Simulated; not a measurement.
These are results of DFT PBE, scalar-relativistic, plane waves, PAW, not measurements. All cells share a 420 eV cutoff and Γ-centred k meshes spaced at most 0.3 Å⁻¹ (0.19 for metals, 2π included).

Temperature and zero-point effects are left out. The comparison covers the computed candidates alone. No run is spin-polarised.

5 distinct structures were compared, and only named types are asked about.

Problem. Which is lower for RbBr, the caesium chloride or the rock salt structure, and by how much?

Solution. The rock salt structure, by 55 meV/atom. It takes 43.2 Å³/atom against 36.9.

Problem. Which is lower for RbBr, the nickel arsenide (Rb on Ni sites) or the rock salt structure, and by how much?

Solution. The rock salt structure, by 25 meV/atom. It takes 43.2 Å³/atom against 43.2.

Problem. Which is lower for RbBr, the caesium chloride or the nickel arsenide (Rb on Ni sites) structure, and by how much?

Solution. The nickel arsenide (Rb on Ni sites) structure, by 30 meV/atom. It takes 43.2 Å³/atom against 36.9.

Run times: 14 of the runs behind this (PBE cell relaxation; inputs of 2 to 6 atoms) took 1.2 to 57 s of wall time each (median 5.8 s), on 1 to 4 threads of various AMD EPYC, Arm Neoverse and Intel Xeon processors (where recorded). Some hosts were shared, so the times are rough. The program was a development build.
